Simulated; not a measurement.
# ZrSe2 (P-3m1): settings compared, part 2 of 2

### 3 Single point, PBE+D4, 24.24 Å³/atom (volume scaled by 0.94)

File input.yaml:

```yaml
crystal:
  lattice:
    - [3.7204680409, 0.0, 0.0]
    - [-1.8602340205, 3.2220198374, 0.0]
    - [0.0, 0.0, 6.0655971852]
  atoms:
    - { symbol: Zr, position: [0.0, 0.0, 0.0] }
    - { symbol: Se, position: [0.6666666667, 0.3333333333, 0.75] }
    - { symbol: Se, position: [0.3333333333, 0.6666666667, 0.25] }
hamiltonian:
  xc: pbe
  pseudopotentials: { kind: paw }
  dispersion: d4
kpoints:
  mp_grid: { grid: [8, 8, 5] }
scf:
  occupations: { method: fermi_dirac, width: 0.05 }
output:
  forces: true
  stress: true
  eigenvalues: true
```

Potentials or basis: built-in PAW.

The run is started by

```sh
> dft run input.yaml --threads 2 --pin off --max-ram 5120MiB --backend cpu --events-out ev --progress --plain --runs-dir out
```

The log of the run:

```text
Warning: RAYON_NUM_THREADS=2 ignored (pool sized by the plan → 2); use --threads N
Engine: dft, aarch64-unknown-linux-gnu
Pseudopotentials: kind: paw
Pseudopotential: Zr, paw, valence charge 12, recommended cutoff 420 eV (normal), Zr.paw
Pseudopotential: Se, paw, valence charge 16, recommended cutoff 420 eV (normal), Se.paw
Functional definition: PBE
  parameter kappa = 0.804
  parameter beta = 0.06672455060314922
  exchange = pbe_x(kappa = kappa, mu = beta*pi^2/3)
  correlation = pbe_c(beta = beta)
Crystal: 3 atoms, lattice volume = 72.711 Å³
Basis set: ecut = 420 eV, 1389 PW (Γ), exchange–correlation on 50×50×90 points (8 copies of the dense FFT grid, shifted against one another)
Bands: 27, of which v1, the nominal top of the filled ones, is band 22 counted from 1 (21 counted from 0)
Symmetry: 12 space group operations
Space group: P-3m1 (ITA 164), of the structure as read, at distance tolerance 4.2e-5 Å
k-points: 40 of 320
Non-local potential: Zr, projectors of the file, l = 0: 3, l = 1: 2, l = 2: 2, l = 3: 2
Non-local potential: Se, projectors of the file, l = 0: 2, l = 1: 2, l = 2: 3, l = 3: 1
PAW form: soft (Blöchl's): semilocal exchange-correlation on the pseudo side does not see the compensation charge
PAW one-centre angular grid: Zr, 590 points (default); XC on 64 Gauss nodes
PAW one-centre angular grid: Se, 590 points (default); XC on 64 Gauss nodes
Initial density: superposition of atomic densities (neutral atoms: chi_scale 0, normalization atom), corrected by the library's trained network
Initial wavefunctions: pseudopotential atomic-orbital guess
Functional: x = pbe(κ = 0.804, μ = 0.2195149727645171), c = pbe(β = 0.06672455060314922)
SCF iter   1: F=—  HF=-15126.879300 eV  |F-HF|=—  |Δ(HF+E_count)|=         —  Δρ=1.27e-3  dr2=8.42e-4  ethr=1.77e-3  ⟨swp⟩=5.8  Hψ=4435  notcnv=0
preconditioner: auto → Resta (q_TF=auto, 2.509 Å⁻¹)  ε∞=5.5  [insulator: Δε(μ)=0.347 eV  Ē_g=8.227 eV  σ=0.050 eV  W_gap=0.94  n_scr=22 (ndim 8)  ℏωp=17.4 eV  f_vac=0.055  D(μ)=0.05/eV (n_scr^D=0)  ε∞_Penn≈5.5]
SCF iter   2: F=—  HF=-15126.879407 eV  |F-HF|=—  |Δ(HF+E_count)|=   1.07e-4  Δρ=7.13e-4  dr2=2.25e-4  ethr=1.91e-6  ⟨swp⟩=2.1  Hψ=2237  notcnv=0
SCF iter   3: F=—  HF=-15126.879639 eV  |F-HF|=—  |Δ(HF+E_count)|=   2.32e-4  Δρ=1.97e-4  dr2=5.98e-5  ethr=5.11e-7  ⟨swp⟩=2.0  Hψ=1755  notcnv=0
SCF iter   4: F=—  HF=-15126.879634 eV  |F-HF|=—  |Δ(HF+E_count)|=   5.32e-6  Δρ=7.78e-5  dr2=5.69e-6  ethr=1.36e-7  ⟨swp⟩=2.7  Hψ=1802  notcnv=0
SCF iter   5: F=—  HF=-15126.879638 eV  |F-HF|=—  |Δ(HF+E_count)|=   4.68e-6  Δρ=2.00e-5  dr2=4.65e-7  ethr=1.29e-8  ⟨swp⟩=2.0  Hψ=1393  notcnv=0
SCF iter   6: F=-15126.879638 eV  HF=-15126.879638 eV  |F-HF|=2.76e-8  |Δ(HF+E_count)|=   1.79e-7  Δρ=9.07e-6  dr2=6.37e-8  ethr=2.27e-10  ⟨swp⟩=4.8  Hψ=4154  notcnv=0
SCF 1 converged in 6 iterations: F = -15126.879638 eV  dr2 = 6.37e-8
SCF converged after 6 iterations
Free energy (F): -15126.879638 eV
Harris-Foulkes:  -15126.879638 eV  (|F-HF|=2.76e-8)
Internal energy: -15126.878898 eV  (E = F + TS)
E sigma→0 (E₀):  -15126.879268 eV
Entropy (-TS):   -0.000740 eV (-0.247 meV/atom)
Fermi energy:    9.769983 eV
--- Per-component energies (eV) ---
  E_band       = -861.519131
  E_kinetic    = 574.989791
  E_local      = -5758.770931  (includes V_loc(G=0)·N_el)
  E_nonlocal   = -1114.431146
  E_hartree    = 2733.662423
  E_xc         = -373.018245
  E_vxc        = -391.102723  (∫ρ·V_xc dr)
  E_paw        = -6774.936355  (= ΣΔE_a)
  E_vpaw       = 360.464946  (= ΣTr[D̂ρ^β])
  E_aug_tail   = -0.001152  (compensation charges beyond the density's cutoff)
  E_ewald      = -4413.396013
  E_disp       = -0.977271  (pairwise vdW)
  E_smearing   = -0.000740  (= −TS)
  E_closure    = -0.000000  (closes the sum)
  Σ components = -15126.879638   (vs F -15126.879638, Δ=0.00e0)
--- Forces (eV/Å), atoms counted from 1 ---
  atom   1  Zr     0.00000000     0.00000000     0.00000000
  atom   2  Se     0.00000000     0.00000000    -1.02433244
  atom   3  Se    -0.00000000    -0.00000000     1.02433244
  max |Σ_I F_I| component: 1.58e-30 eV/Å
--- Stress (GPa, compression-positive) ---
        5.189437       0.000000       0.000000
       -0.000000       5.189437       0.000000
        0.000000       0.000000       6.444431
  P = ⅓ Tr σ = 5.6078 GPa (56.078 kbar)
--- Band table (eV; the first three rows and the last of 40) ---
  k-point 0: bands = ["-39.6848", "-37.3701", "-37.3701", "-37.3699", "-37.3699", "-37.3632", "-37.3630", "-37.3604", "-37.3604", "-37.3602", "-37.3602", "-17.7936", "-17.6504", "-17.6504", "-3.9178", "-2.4707", "4.5981", "6.6761", "6.6761", "9.5797", "9.5797", "9.6083", "10.6509", "10.6509", "11.2267", "14.1924", "14.1924"]
  k-point 1: bands = ["-39.6848", "-37.3701", "-37.3701", "-37.3698", "-37.3698", "-37.3632", "-37.3630", "-37.3605", "-37.3605", "-37.3602", "-37.3602", "-17.7938", "-17.6505", "-17.6505", "-3.8370", "-2.6021", "4.9083", "6.6930", "6.6930", "8.8181", "9.5142", "9.5142", "10.6399", "10.6399", "11.5202", "14.3453", "14.3453"]
  k-point 2: bands = ["-39.6848", "-37.3702", "-37.3702", "-37.3697", "-37.3697", "-37.3632", "-37.3631", "-37.3605", "-37.3605", "-37.3601", "-37.3601", "-17.7941", "-17.6504", "-17.6504", "-3.6595", "-2.8578", "5.6349", "6.7212", "6.7212", "7.6241", "9.4120", "9.4120", "10.6213", "10.6213", "11.7103", "14.6095", "14.6095"]
  k-point 39: bands = ["-39.6707", "-37.3701", "-37.3700", "-37.3699", "-37.3647", "-37.3626", "-37.3626", "-37.3601", "-37.3600", "-37.3598", "-37.3598", "-17.8472", "-17.7797", "-17.7261", "-2.6766", "-2.4853", "5.3081", "5.6677", "6.4154", "7.0282", "7.3710", "7.7639", "11.1467", "12.0180", "12.1384", "14.2046", "15.1518"]
```

Wall time 2.2 s (2 threads of Arm Neoverse V1, shared host); peak memory 0.38 GiB.

What came out:

```yaml
Free_energy: -15126.8796 eV
Pressure: 5.6 GPa
Largest_force: 1.024 eV/Å
Band_gap_on_the_k_mesh: 0.34 eV, indirect (least direct gap 1.04 eV)
```

Caveat: odd divisions of the mesh miss points on the zone boundary, where band edges often lie, so the gap on the mesh can be too wide; forces of over 1 eV/Å show positions far from the minimum, so gaps and moduli don't describe the material at rest.

### 4 Single point, PBE+D4, 24.75 Å³/atom (volume scaled by 0.96)

input.yaml, as its differences from that of step 3:

```diff
@@ -2,5 +2,5 @@
   lattice:
-    - [3.7204680409, 0.0, 0.0]
-    - [-1.8602340205, 3.2220198374, 0.0]
-    - [0.0, 0.0, 6.0655971852]
+    - [3.7466693833, 0.0, 0.0]
+    - [-1.8733346917, 3.2447108656, 0.0]
+    - [0.0, 0.0, 6.1083140657]
   atoms:
```

The run is started by

```sh
> dft run input.yaml --threads 2 --pin off --max-ram 5120MiB --backend cpu --events-out ev --progress --plain --runs-dir out
```

Run time: 2.3 s. Hardware: 2 threads of Arm Neoverse V1, shared host; peak memory 0.38 GiB.

It converged, with:

| Property | Result |
| --- | --- |
| Free energy | -15126.9237 eV |
| Pressure | 3.6 GPa |
| Largest force | 0.761 eV/Å |
| Band gap on the k mesh | 0.36 eV, indirect (least direct gap 1.05 eV) |

Caveat: odd divisions of the mesh miss points on the zone boundary, where band edges often lie, so the gap on the mesh can be too wide.

### 5 Single point, PBE+D4, 25.27 Å³/atom (volume scaled by 0.98)

input.yaml, as its differences from that of step 4:

```diff
@@ -2,5 +2,5 @@
   lattice:
-    - [3.7466693833, 0.0, 0.0]
-    - [-1.8733346917, 3.2447108656, 0.0]
-    - [0.0, 0.0, 6.1083140657]
+    - [3.7725092991, 0.0, 0.0]
+    - [-1.8862546495, 3.267088889, 0.0]
+    - [0.0, 0.0, 6.1504417008]
   atoms:
@@ -21 +21,5 @@
   eigenvalues: true
+  write_density: true
+  write_potential: true
+  elf: true
+  volumetric_format: npy
```

The run is started by

```sh
> dft run input.yaml --threads 2 --pin off --max-ram 5120MiB --backend cpu --events-out ev --progress --plain --runs-dir out
```

Run time: 3.3 s. Hardware: 2 threads of Arm Neoverse V1, shared host; peak memory 0.39 GiB.

Results (log left out):

| Item | Value |
| --- | --- |
| Free energy | -15126.9490 eV |
| Pressure | 1.7 GPa |
| Largest force | 0.516 eV/Å |
| Band gap on the k mesh | 0.39 eV, indirect (least direct gap 1.05 eV) |

Caveat: odd divisions of the mesh miss points on the zone boundary, where band edges often lie, so the gap on the mesh can be too wide.

### 6 Single point, PBE+D4, 25.78 Å³/atom

input.yaml, as its differences from that of step 5:

```diff
@@ -2,5 +2,5 @@
   lattice:
-    - [3.7725092991, 0.0, 0.0]
-    - [-1.8862546495, 3.267088889, 0.0]
-    - [0.0, 0.0, 6.1504417008]
+    - [3.798, 0.0, 0.0]
+    - [-1.899, 3.2891644836, 0.0]
+    - [0.0, 0.0, 6.192]
   atoms:
@@ -21,5 +21 @@
   eigenvalues: true
-  write_density: true
-  write_potential: true
-  elf: true
-  volumetric_format: npy
```

Potentials or basis: built-in PAW.

The run is started by

```sh
> dft run input.yaml --threads 2 --pin off --max-ram 5120MiB --backend cpu --events-out ev --progress --plain --runs-dir out
```

Wall time 2.5 s (2 threads of Arm Neoverse V1, shared host); peak memory 0.39 GiB.

Results (log left out):

```yaml
Free_energy: -15126.9572 eV
Pressure: 0.0 GPa
Largest_force: 0.289 eV/Å
Band_gap_on_the_k_mesh: 0.41 eV, indirect (least direct gap 1.06 eV)
```

Caveat: odd divisions of the mesh miss points on the zone boundary, where band edges often lie, so the gap on the mesh can be too wide.

### 7 Single point, PBE+D4, 26.30 Å³/atom (volume scaled by 1.02)

input.yaml, as its differences from that of step 6:

```diff
@@ -2,5 +2,5 @@
   lattice:
-    - [3.798, 0.0, 0.0]
-    - [-1.899, 3.2891644836, 0.0]
-    - [0.0, 0.0, 6.192]
+    - [3.8231530509, 0.0, 0.0]
+    - [-1.9115765255, 3.3109476647, 0.0]
+    - [0.0, 0.0, 6.2330078176]
   atoms:
@@ -21 +21,5 @@
   eigenvalues: true
+  write_density: true
+  write_potential: true
+  elf: true
+  volumetric_format: npy
```

The run is started by

```sh
> dft run input.yaml --threads 2 --pin off --max-ram 5120MiB --backend cpu --events-out ev --progress --plain --runs-dir out
```

It took 3.4 s on 2 threads of Arm Neoverse V1, shared host; peak memory 0.39 GiB.

Results (log left out):

- Free energy: -15126.9500 eV
- Pressure: -1.5 GPa
- Largest force: 0.077 eV/Å
- Band gap on the k mesh: 0.43 eV, indirect (least direct gap 1.06 eV)

Caveat: odd divisions of the mesh miss points on the zone boundary, where band edges often lie, so the gap on the mesh can be too wide.

### 8 Single point, PBE+D4, 26.82 Å³/atom (volume scaled by 1.04)

input.yaml, as its differences from that of step 7:

```diff
@@ -2,5 +2,5 @@
   lattice:
-    - [3.8231530509, 0.0, 0.0]
-    - [-1.9115765255, 3.3109476647, 0.0]
-    - [0.0, 0.0, 6.2330078176]
+    - [3.8479794157, 0.0, 0.0]
+    - [-1.9239897079, 3.3324479273, 0.0]
+    - [0.0, 0.0, 6.2734830285]
   atoms:
@@ -21,5 +21 @@
   eigenvalues: true
-  write_density: true
-  write_potential: true
-  elf: true
-  volumetric_format: npy
```

The run is started by

```sh
> dft run input.yaml --threads 2 --pin off --max-ram 5120MiB --backend cpu --events-out ev --progress --plain --runs-dir out
```

It took 2.6 s on 2 threads of Arm Neoverse V1, shared host; peak memory 0.39 GiB.

The run converged. Its results:

| Item | Value |
| --- | --- |
| Free energy | -15126.9290 eV |
| Pressure | -2.9 GPa |
| Largest force | 0.120 eV/Å |
| Band gap on the k mesh | 0.45 eV, indirect (least direct gap 1.06 eV) |

Caveat: odd divisions of the mesh miss points on the zone boundary, where band edges often lie, so the gap on the mesh can be too wide.

### 9 Single point, PBE+D4, 27.33 Å³/atom (volume scaled by 1.06)

input.yaml, as its differences from that of step 8:

```diff
@@ -2,5 +2,5 @@
   lattice:
-    - [3.8479794157, 0.0, 0.0]
-    - [-1.9239897079, 3.3324479273, 0.0]
-    - [0.0, 0.0, 6.2734830285]
+    - [3.8724894996, 0.0, 0.0]
+    - [-1.9362447498, 3.3536742825, 0.0]
+    - [0.0, 0.0, 6.3134425964]
   atoms:
@@ -21 +21,5 @@
   eigenvalues: true
+  write_density: true
+  write_potential: true
+  elf: true
+  volumetric_format: npy
```

Potentials or basis: built-in PAW.

The run is started by

```sh
> dft run input.yaml --threads 2 --pin off --max-ram 5120MiB --backend cpu --events-out ev --progress --plain --runs-dir out
```

It took 3.5 s on 2 threads of Arm Neoverse V1, shared host; peak memory 0.39 GiB.

Results (log left out):

```
Free energy            : -15126.8954 eV
Pressure               : -4.1 GPa
Largest force          : 0.303 eV/Å
Band gap on the k mesh : 0.47 eV, indirect (least direct gap 1.06 eV)
```

Caveat: odd divisions of the mesh miss points on the zone boundary, where band edges often lie, so the gap on the mesh can be too wide.

### 10 Equation of state, PBE+D4

Potentials or basis: built-in PAW.

No new run: the results of the series are fitted here.

Results:

```
Equilibrium volume                        : 25.79 Å³/atom
Bulk modulus at fixed shape and positions : 79 GPa
Pressure derivative of the bulk modulus   : 4.1
```

Energy against volume, from the lowest point:
| volume (Å³/atom) | energy (meV/atom) |
| --- | --- |
| 24.237 | 25.85 |
| 24.753 | 11.15 |
| 25.268 | 2.74 |
| 25.784 | 0.00 |
| 26.300 | 2.39 |
| 26.815 | 9.40 |
| 27.331 | 20.60 |

Caveat: the cell was scaled at fixed shape and fractional positions, which overstates the stiffness of a crystal with free parameters, most of all of layers and chains.

### 11 Against experiment

Step 2. A measured gap of ZrSe2 is 1.2 eV (indirect; quoted in “Stress-Tuned Optical Transitions in Layered 1T-MX2 (M= Hf, Zr, Sn; X= S, Se) Crystals”, 2022, arxiv:2210.12074); the calculated 0.29 eV misses it by -0.91 eV. Spin-orbit coupling on Se, Zr is left out. The value is that of LDA, without temperature or zero-point motion. Semilocal functionals fall short of measured gaps as a rule.
